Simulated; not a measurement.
# Molecular dynamics of La2MgNi2

Method: PBEsol, scalar-relativistic; collinear spin; PAW, 420 eV, Γ-centred 2×2×4 mesh, 0.05 eV Gaussian smearing; PAW files: the program's generated set soft_2.

The chain of runs began from a structure of the Materials Project database, expanded in volume; all values here are this work's own. Such entries can be computed or ordered models and not known phases.

A 1×1×1 supercell of the relaxed crystal (10 atoms) starts from its ideal positions with Maxwell–Boltzmann velocities for 900 K; NVE (no thermostat), time step 1.5 fs.

```yaml
crystal:
  lattice:
    - [7.5149065215, 0.0, 0.0]
    - [0.0, 7.5149065215, 0.0]
    - [0.0, 0.0, 3.8472391231]
  atoms:
    - { symbol: La, position: [0.8281212947, 0.3281212947, 0.5] }
    - { symbol: La, position: [0.6718787053, 0.8281212947, 0.5] }
    - { symbol: La, position: [0.3281212947, 0.1718787053, 0.5] }
    - { symbol: La, position: [0.1718787053, 0.6718787053, 0.5] }
    - { symbol: Mg, position: [0.5, 0.5, 0.0] }
    - { symbol: Mg, position: [1.0, 0.0, 0.0] }
    - { symbol: Ni, position: [0.6210052705, 0.1210052705, 0.0], spin: 0.05 }
    - { symbol: Ni, position: [0.8789947295, 0.6210052705, 0.0], spin: 0.05 }
    - { symbol: Ni, position: [0.3789947295, 0.8789947295, 0.0], spin: 0.05 }
    - { symbol: Ni, position: [0.1210052705, 0.3789947295, 0.0], spin: 0.05 }
basis:
  ecutwfc: 420
  ecutrho_ratio: 4
kpoints:
  mp_grid: { grid: [2, 2, 4] }
hamiltonian:
  xc: pbesol
scf:
  occupations: { method: gaussian, width: 0.05 }
  lower_state_search: "off"
output:
  forces: true
  stress: true
  eigenvalues: true
  populations: true
magnetization:
  spin_polarized: true
md:
  timestep: 1.5
  n_steps: 20
  ensemble: nve
  temperature: 900
  initial_velocities: maxwell_boltzmann
  seed: 722036
```

Launched as:
```sh
dft run input.yaml --threads 8 --pin off --max-ram 12288MiB --backend cpu --events-out ev --progress --plain --runs-dir out
```

Problem. How do temperature, potential energy and pressure develop over the first steps?

Solution. Kinetic energy flows into the lattice: the temperature goes from 900 K to 520 K after 30 fs and is still falling, with the potential energy 44 meV/atom over the start. All atoms start at the bottom of their wells, so equipartition hands about half of the kinetic energy to the potential: the mean over the second half of the steps is 657 K against 450 K for an even split, though the first swing isn't over yet. The run is far too short for thermal averages. The temperature counts 3N − 3 degrees of freedom, and the pressure holds the kinetic part.

```tsv
t (fs)	T (K)	E_pot − E_pot(0) (meV/atom)	P (GPa)	rms shift (Å)	drift of the conserved energy (meV/atom)
0.0	900	0.0	0.04	0.000	0.00
3.0	896	0.4	0.09	0.017	0.00
6.0	883	2.0	0.16	0.034	0.00
9.0	860	4.7	0.25	0.050	0.00
12.0	827	8.5	0.35	0.066	0.00
15.0	787	13.2	0.47	0.082	0.00
18.0	739	18.7	0.59	0.096	0.01
21.0	687	24.8	0.72	0.110	0.01
24.0	632	31.2	0.85	0.123	0.01
27.0	575	37.8	0.98	0.135	0.02
30.0	520	44.2	1.10	0.146	0.02
```

Problem. At t = 21.0 fs the atoms stand as follows. Give the forces (eV/Å).
```xyz
10
Lattice="7.515 0.000 0.000 0.000 7.515 0.000 0.000 0.000 3.847" Properties=species:S:1:pos:R:3 pbc="T T T"
La    6.183    2.391    1.945
La    5.052    6.315    1.974
La    2.466    1.367    1.956
La    1.313    4.977    1.874
Mg    3.842    3.685   -0.058
Mg    7.362    0.063    0.073
Ni    4.752    0.815    0.018
Ni    6.652    4.619   -0.008
Ni    2.837    6.660   -0.075
Ni    0.855    2.891   -0.070
```

Solution. 
```tsv
atom	Fx	Fy	Fz
La1	0.14	0.44	-0.08
La2	-0.14	-0.79	-0.18
La3	-0.37	-0.44	-0.20
La4	0.00	0.48	0.07
Mg5	-0.11	0.42	0.24
Mg6	0.79	-0.35	-0.23
Ni7	-0.26	0.36	0.05
Ni8	-0.24	0.08	0.00
Ni9	-0.03	0.01	0.17
Ni10	0.21	-0.23	0.16
```

It took about 30 core-minutes on a shared host.

These numbers lack spin–orbit coupling. The starting moments died out; a magnetic state reached from other starts isn't excluded. The k-mesh is coarse, so small energy differences aren't converged.
